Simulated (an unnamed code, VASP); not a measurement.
**CuAu3: VASP beside the unnamed code**

Contents of INCAR:

```
PREC = Accurate ; ENCUT = 520
EDIFF = 1E-6 ; ISMEAR = 0
SIGMA = 0.5 ; LREAL = F
LASPH = T ; NELM = 60
ALGO = Fast ; ISIF = 2
LWAVE = F ; LCHARG = T
GGA = PE ; LELF = T
LVHAR = T ; NBANDS = 30
```

Contents of KPOINTS:

```
Automatic mesh
0
Gamma
  5 5 5
```

Contents of POSCAR:

```
CuAu3
1.0
    3.9800000000      0.0000000000      0.0000000000
    0.0000000000      3.9800000000      0.0000000000
    0.0000000000      0.0000000000      3.9800000000
Cu Au
1 3
Direct
    0.0000000000      0.0000000000      0.0000000000
    0.0000000000      0.5000000000      0.5000000000
    0.5000000000      0.0000000000      0.5000000000
    0.5000000000      0.5000000000      0.0000000000
```

Input for the unnamed code:

```yaml
crystal:
  lattice:
    - [3.98, 0.0, 0.0]
    - [0.0, 3.98, 0.0]
    - [0.0, 0.0, 3.98]
  atoms:
    - { symbol: Cu, position: [0.0, 0.0, 0.0] }
    - { symbol: Au, position: [0.0, 0.5, 0.5] }
    - { symbol: Au, position: [0.5, 0.0, 0.5] }
    - { symbol: Au, position: [0.5, 0.5, 0.0] }
basis:
  ecutwfc: 470.0
kpoints:
  mp_grid:
    grid: [5, 5, 5]
hamiltonian:
  xc: pbe
scf:
  occupations:
    method: gaussian
    width: 0.5
output:
  stress: true
```

Alike in both runs: task single point; functional PBE; k mesh 5 × 5 × 5; occupations gaussian, width 0.5 eV; no spin polarisation.

|  | VASP | unnamed code |
| --- | --- | --- |
| version | VASP 6.6.1 | unnamed code |
| potentials or method | VASP PAW PBE potentials, release 64 (Cu, Au) | plane waves, PAW |
| plane-wave cutoff (eV) | 520 | 470 |
| valence electrons in the cell | 44 | 76 |

|  | VASP | unnamed code | unnamed code less VASP |
| --- | --- | --- | --- |
| pressure (GPa) | 8.3 | 8.4 | +0.13 |

The two sets of potentials don't hold the same shells in valence.

Spin-orbit coupling is left out, which matters for the levels of Au.
